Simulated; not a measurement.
Ni3Pt:

```
CELL_PARAMETERS angstrom
3.62457 0.00000 0.00000
0.00000 3.62457 0.00000
0.00000 0.00000 3.62457
ATOMIC_POSITIONS crystal
Pt 0.00000 0.00000 0.00000
Ni 0.50000 0.50000 0.00000
Ni 0.00000 0.50000 0.50000
Ni 0.50000 0.00000 0.50000
```

The cell comes from a database or a generator and needn't be the stable form of this composition.

Base run:

```yaml
Program: an electronic-structure code
Functional: PBEsol
Potentials_or_basis: built-in PAW
Cutoff: "420 eV (not typed: the program's choice for these potentials)"
k_mesh: 6 × 6 × 6
Occupations: fermi-dirac, width 0.05 eV
Spin: collinear spin, ferromagnetic start
Starting_moments: "[0.0, 1.5, 1.5, 1.5] μB"
Fixed_moment: 4.5 μB
```

Its results: pressure 1.2 GPa; site moments Pt +0.70; Ni +1.23 μB.

Question: The run is repeated on the same cell with these changes: fixed moment from 4.5 μB to 3 μB; moments at the start from [0.0, 1.5, 1.5, 1.5] to [0.0, 1.0, 1.0, 1.0]. What comes out?

Answer: Pressure -3.6 GPa; site moments Pt +0.42; Ni +0.89 μB.

Caveats: the total moment is fixed, so each spin has its own Fermi level; the PAW data sets come from PBE, with cores solved anew for the run's functional, which leaves a small shift of forces and pressure; the thresholds are loose for stress.

Run times: of two timed runs behind this (PBEsol single point; inputs of 4 atoms), the shorter took 6.4 s of wall time and the longer 7.9 s, on 2 threads of Intel Xeon at 2.5 GHz (Skylake/Cascade Lake). The hosts were shared, so the times are rough. The program was a development build.
